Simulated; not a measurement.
## Ir2P: pressure against volume

Ir2P, Fm-3m, a = 5.586 Å. The structure is a COD entry; whether it is the stable form wasn't checked. The program: PBE, PAW, 420 eV, Γ-centred 14×14×14 mesh on 3 atoms, Gaussian smearing 0.10 eV; no spin polarisation. Symmetry fixes shape and atoms, so the cell is only scaled; pressure is positive in compression.

| V (Å³/atom) | P (GPa) |
| --- | --- |
| 12.782 | ? |
| 13.217 | 32.96 |
| 13.653 | 19.97 |
| 14.089 | 9.10 |
| 14.525 | 0.00 |
| 14.960 | -7.60 |
| 15.396 | -13.94 |
| 15.977 | -20.77 |

Task: Take V0 = 14.525 Å³/atom, fit the third-order Birch–Murnaghan form to the other rows, and predict the missing pressure.

Result: With the Eulerian strain f = ½[(V0/V)^(2/3) − 1] and y = P/[3f(1 + 2f)^(5/2)], the form is the line y = B0 + 1.5 B0 (B0′ − 4) f. Rows (f, y): 0.03247, 289.1; 0.02107, 285.0; 0.01026, 281.0; -0.00974, 273.2; -0.01904, 268.9; -0.03077, 263.7. Means f = 0.0007083, y = 276.82; Σ(Δf)² = 0.003005, ΣΔfΔy = 1.204; the slope is their ratio. y = 276.5 + 400.6 f GPa, so B0 = 276.5 GPa and B0′ = 4 + 2 × (400.6)/(3 × 276.5) = 4.97. At V = 12.782, f = 0.04448, y = 294.32 and P = 48.60 GPa. The run gave 48.47 GPa, so the fit is 0.13 GPa too high, a small miss on the scale of the series.

Spin–orbit coupling is left out, which can shift energies with elements as heavy as these.

Wall times with 3 atoms in the input, where recorded: PBE single point (7 runs), 3.9 to 4.5 s each on one thread (processor not recorded); PBE cell relaxation, 9.8 s on 2 threads of Arm Neoverse V2. Each time covers all that its run computed. Some hosts were shared with other jobs. The program was a development build.
